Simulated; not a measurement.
# Au: the effect of target pressure

The system is Au.

```xyz
1
Lattice="-1.6573 1.6573 1.6573 1.6573 -1.6573 1.6573 1.6573 1.6573 -1.6573" Properties=species:S:1:pos:R:3 pbc="T T T"
Au    0.0000    0.0000    0.0000
```

This isn't the form of Au at room conditions, which is fcc.

Alike in all runs:

| Property | Result |
| --- | --- |
| Program | unnamed code |
| Task | relaxation of cell and atoms |
| Functional | r2SCAN |
| Potentials or basis | built-in PAW |
| Cutoff | 500 eV (not typed: the program's choice for these potentials) |
| k mesh | 11 × 11 × 11 |
| Occupations | fermi-dirac, width 0.05 eV |
| Spin | no spin polarisation |

Each run relaxes the cell or the atoms first.

```csv
target pressure,relaxed volume (Å³/atom)
0 GPa,17.67
2 GPa,?
5 GPa,17.13
10 GPa,16.68
20 GPa,15.96
30 GPa,15.41
```

What does the run with target pressure 2 GPa give?

Relaxed volume 17.44 Å³/atom.

Worked out: In Murnaghan's law V^(-B') rises as a straight line in P. The other rows fit best with B' = 5.5, V0 = 17.67 Å³/atom and B0 = 147 GPa, which gives 17.44 Å³/atom at 2 GPa, against the run's 17.44.

Caveats: the plane-wave basis is chosen anew once the cell has moved, so the energies of steps on either side of that aren't comparable; the PAW data sets come from PBE, with cores solved anew for the run's functional, which leaves a small shift of forces and pressure; the volume moved by over 15 % (some runs).

Timing: 6 timed runs behind this (r2SCAN cell relaxation) took 7.5 to 9.7 s of wall time each (median 8.2 s), on 2 threads of Intel Xeon at 2.7 GHz. Launch command: `dft run input.yaml --threads 2 --pin off --max-ram 5632MiB --backend cpu --events-out ev --progress --plain --runs-dir out`. The hosts were shared, so the times are rough. The program was a development build.
